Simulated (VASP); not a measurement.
Here is a VASP 6.6.1 calculation.

INCAR

```
  ALGO = Normal
  EDIFF = 1E-7
  ENCUT = 520
  GGA = PE
  ISIF = 2
  ISMEAR = -1
  LASPH = T
  LCHARG = T
  LELF = T
  LREAL = F
  LVHAR = T
  LWAVE = F
  NBANDS = 30
  NELM = 60
  PREC = Accurate
  SIGMA = 0.05
```

File KPOINTS:

```
k-points
0
Gamma
  4 4 3
```

File POSCAR:

```
K
1.0
    4.4597690000     -6.5032270000      0.0000000000
    4.4597690000      6.5032270000      0.0000000000
    0.0000000000      0.0000000000      8.6591200000
K
5
Direct
    0.0035830000      0.4938690000      0.2489140000
    0.5001900000     -0.0001470000      0.2558050000
    0.5085680000     -0.0001600000      0.7421650000
    0.0032290000      0.5050640000      0.7439430000
   -0.0031640000     -0.0034280000     -0.0057070000
```

Potentials or basis: VASP PAW PBE potentials, release 64 (K_sv).

Run with:

```bash
$ cat potpaw_PBE.64/K_sv/POTCAR > POTCAR
$ mpirun -np 1 vasp_std > vasp.out
```

Q: Predict the largest force.

A: 0.040 eV/Å.

Q: Predict the pressure.

A: 0.0 GPa.

Stress tensor (GPa, compression positive):
```
-0.05  0.01  0.02
 0.01 -0.13  0.00
 0.02  0.00  0.12
```

Cost: the PBE single point behind this (5 atoms in its input) needed 3.4 min of wall time on one MPI rank of Intel Xeon 6975P-C (Granite Rapids). The host was shared with other jobs.
